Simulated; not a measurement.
Computed with an electronic-structure code, DFT PBE, scalar-relativistic, plane waves, PAW.

Cutoff 420 eV; k points 12×12×12 on the computed 3-atom cell (Γ-centred); Gaussian smearing, width 0.02 eV; no spin polarisation.

Structure with the computed forces (eV/Å) in the last three columns:

```xyz
3
Lattice="-0.0518 2.2319 2.2144 2.0064 0.1562 2.0064 2.2144 2.2319 -0.0518" Properties=species:S:1:pos:R:3:forces:R:3 pbc="T T T" pressure_GPa=23.00
Be    1.1186    1.0946    1.0516   -1.5140    1.2670   -1.2450
Be    3.1175    3.5253    3.0505    1.2450   -1.2670    1.5140
C    -0.0669    0.0000    0.0669    0.2690    0.0000   -0.2690
```

Stress tensor (GPa, compression positive):

```
 25.12 -26.07  30.96
-26.07  18.77 -26.07
 30.96 -26.07  25.12
```

The PBE single point behind this (3 atoms in its input) needed 3.4 s of wall time on one thread (processor not recorded). The program was a development build.
